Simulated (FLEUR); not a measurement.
# HfS2 (P-3m1) in FLEUR: further runs, part 2 of 2

FLEUR MaX-R8.1 (patched build s14). Earlier steps stand in the parts before.

### 3 Equation of state, PBE, 21.77 Å³/atom (volume scaled by 0.94)

Changes to inp.xml since step 2:

```diff
@@ -24,3 +24,3 @@
       <xi:include xmlns:xi="http://www.w3.org/2001/XInclude" href="sym.xml"> </xi:include>
-      <bulkLattice scale="1.0">
+      <bulkLattice scale="0.9795861087">
          <bravaisMatrix>
@@ -34,3 +34,3 @@
       <species name="Hafnium (Hf)" element="Hf" atomicNumber="72">
-         <mtSphere radius="2.59" gridPoints="857" logIncrement="0.016"/>
+         <mtSphere radius="2.52" gridPoints="857" logIncrement="0.016"/>
          <atomicCutoffs lmax="10" lnonsphr="8"/>
@@ -49,3 +49,3 @@
       <species name="Sulfur (S)" element="S" atomicNumber="16">
-         <mtSphere radius="1.85" gridPoints="613" logIncrement="0.019"/>
+         <mtSphere radius="1.8" gridPoints="613" logIncrement="0.019"/>
          <atomicCutoffs lmax="7" lnonsphr="5"/>
```

Potentials or basis: all-electron, FLAPW.

Started as:

```bash
$ inpgen -f crystal.txt -profile moderate
$ # inp.xml edited to the form shown
$ fleur
```

It took 2 min on 1 thread of Intel Xeon 6975P-C (Granite Rapids), shared host; peak memory 0.13 GiB.

It converged, with:

```
Free energy                                           : -432563.0455 eV
Band gap on the k mesh                                : 1.12 eV, indirect (least direct gap 1.88 eV)
Valence electrons inside the program's atomic spheres : Hf 23.78; S 3.27 (radii Hf 2.52, S 1.8 bohr)
```

Caveat: the plane-wave cutoff is short for the semicore states, which can make moduli rough; spin-orbit coupling is left out, which moves the levels of the heavy elements; an odd mesh through Γ misses points on the zone boundary, where band edges often lie; this functional lacks dispersion, which binds the layers, so the pressure and a relaxed spacing across them are unreliable.

### 4 Equation of state, PBE, 22.23 Å³/atom (volume scaled by 0.96)

Changes to inp.xml since step 3:

```diff
@@ -24,3 +24,3 @@
       <xi:include xmlns:xi="http://www.w3.org/2001/XInclude" href="sym.xml"> </xi:include>
-      <bulkLattice scale="0.9795861087">
+      <bulkLattice scale="0.9864848297">
          <bravaisMatrix>
```

Started as:

```bash
$ inpgen -f crystal.txt -profile moderate
$ # inp.xml edited to the form shown
$ fleur
```

Run time: 1.8 min. Hardware: 1 thread of Intel Xeon 6975P-C (Granite Rapids), shared host; peak memory 0.12 GiB.

It converged, with:

```
Free energy                                           : -432563.1105 eV
Band gap on the k mesh                                : 1.15 eV, indirect (least direct gap 1.90 eV)
Valence electrons inside the program's atomic spheres : Hf 23.73; S 3.26 (radii Hf 2.52, S 1.8 bohr)
```

Caveat: the plane-wave cutoff is short for the semicore states, which can make moduli rough; spin-orbit coupling is left out, which moves the levels of the heavy elements; an odd mesh through Γ misses points on the zone boundary, where band edges often lie; this functional lacks dispersion, which binds the layers, so the pressure and a relaxed spacing across them are unreliable.

### 5 Equation of state, PBE, 23.16 Å³/atom

Changes to inp.xml since step 4:

```diff
@@ -24,3 +24,3 @@
       <xi:include xmlns:xi="http://www.w3.org/2001/XInclude" href="sym.xml"> </xi:include>
-      <bulkLattice scale="0.9864848297">
+      <bulkLattice scale="1.0000000000">
          <bravaisMatrix>
```

Started as:

```bash
$ inpgen -f crystal.txt -profile moderate
$ # inp.xml edited to the form shown
$ fleur
```

Wall time 1.9 min (1 thread of Intel Xeon 6975P-C (Granite Rapids), shared host); peak memory 0.13 GiB.

The run converged. Its results:

```yaml
Free_energy: -432563.1803 eV
Band_gap_on_the_k_mesh: 1.20 eV, indirect (least direct gap 1.92 eV)
Valence_electrons_inside_the_program's_atomic_spheres: Hf 23.65; S 3.24 (radii Hf 2.52, S 1.8 bohr)
```

Caveat: the plane-wave cutoff is short for the semicore states, which can make moduli rough; spin-orbit coupling is left out, which moves the levels of the heavy elements; an odd mesh through Γ misses points on the zone boundary, where band edges often lie; this functional lacks dispersion, which binds the layers, so the pressure and a relaxed spacing across them are unreliable.

### 6 Equation of state, PBE, 24.08 Å³/atom (volume scaled by 1.04)

Changes to inp.xml since step 5:

```diff
@@ -24,3 +24,3 @@
       <xi:include xmlns:xi="http://www.w3.org/2001/XInclude" href="sym.xml"> </xi:include>
-      <bulkLattice scale="1.0000000000">
+      <bulkLattice scale="1.0131594038">
          <bravaisMatrix>
```

Potentials or basis: all-electron, FLAPW.

Started as:

```bash
$ inpgen -f crystal.txt -profile moderate
$ # inp.xml edited to the form shown
$ fleur
```

Run time: 1.9 min. Hardware: 1 thread of Intel Xeon 6975P-C (Granite Rapids), shared host; peak memory 0.13 GiB.

It converged, with:

* Free energy: -432563.1817 eV
* Band gap on the k mesh: 1.24 eV, indirect (least direct gap 1.93 eV)
* Valence electrons inside the program's atomic spheres: Hf 23.58; S 3.22 (radii Hf 2.52, S 1.8 bohr)

Caveat: the plane-wave cutoff is short for the semicore states, which can make moduli rough; spin-orbit coupling is left out, which moves the levels of the heavy elements; an odd mesh through Γ misses points on the zone boundary, where band edges often lie; this functional lacks dispersion, which binds the layers, so the pressure and a relaxed spacing across them are unreliable.

### 7 Equation of state, PBE, 24.55 Å³/atom (volume scaled by 1.06)

Changes to inp.xml since step 6:

```diff
@@ -24,3 +24,3 @@
       <xi:include xmlns:xi="http://www.w3.org/2001/XInclude" href="sym.xml"> </xi:include>
-      <bulkLattice scale="1.0131594038">
+      <bulkLattice scale="1.0196128224">
          <bravaisMatrix>
```

Started as:

```bash
$ inpgen -f crystal.txt -profile moderate
$ # inp.xml edited to the form shown
$ fleur
```

It took 2 min on 1 thread of Intel Xeon 6975P-C (Granite Rapids), shared host; peak memory 0.14 GiB.

The run converged. Its results:

```yaml
Free_energy: -432563.1607 eV
Band_gap_on_the_k_mesh: 1.26 eV, indirect (least direct gap 1.94 eV)
Valence_electrons_inside_the_program's_atomic_spheres: Hf 23.55; S 3.22 (radii Hf 2.52, S 1.8 bohr)
```

Caveat: the plane-wave cutoff is short for the semicore states, which can make moduli rough; spin-orbit coupling is left out, which moves the levels of the heavy elements; an odd mesh through Γ misses points on the zone boundary, where band edges often lie; this functional lacks dispersion, which binds the layers, so the pressure and a relaxed spacing across them are unreliable.

### 8 Equation of state, PBE

Potentials or basis: all-electron, FLAPW.

No new run: the results of the series are fitted here.

Results:

| Item | Value |
| --- | --- |
| Equilibrium volume | 23.63 Å³/atom |
| Bulk modulus at fixed shape and positions | 90 GPa |

Energy against volume, from the lowest point:
```tsv
volume (Å³/atom)	energy (meV/atom)
21.768	45.39
22.231	23.71
23.157	0.47
24.084	0.00
24.547	7.00
```

Caveat: the plane-wave cutoff is short for the semicore states, which can make moduli rough; the cell was scaled at fixed shape and fractional positions, which overstates the stiffness of a crystal with free parameters, most of all of layers and chains; this functional lacks dispersion, which binds the layers, so the pressure and a relaxed spacing across them are unreliable. The run has no spin-orbit coupling, so splittings on Hf are missing.

### 9 Against experiment

Step 2. A measured gap of HfS2 is 1.96 eV (indirect; quoted in “Stress-Tuned Optical Transitions in Layered 1T-MX2 (M= Hf, Zr, Sn; X= S, Se) Crystals”, 2022, arxiv:2210.12074); the calculated 1.18 eV misses it by -0.78 eV. Spin-orbit coupling on Hf is left out. The value is that of PBE, without temperature or zero-point motion. Semilocal functionals fall short of measured gaps as a rule. The cell is a database's relaxed one, not the measured one, which moves gaps too.
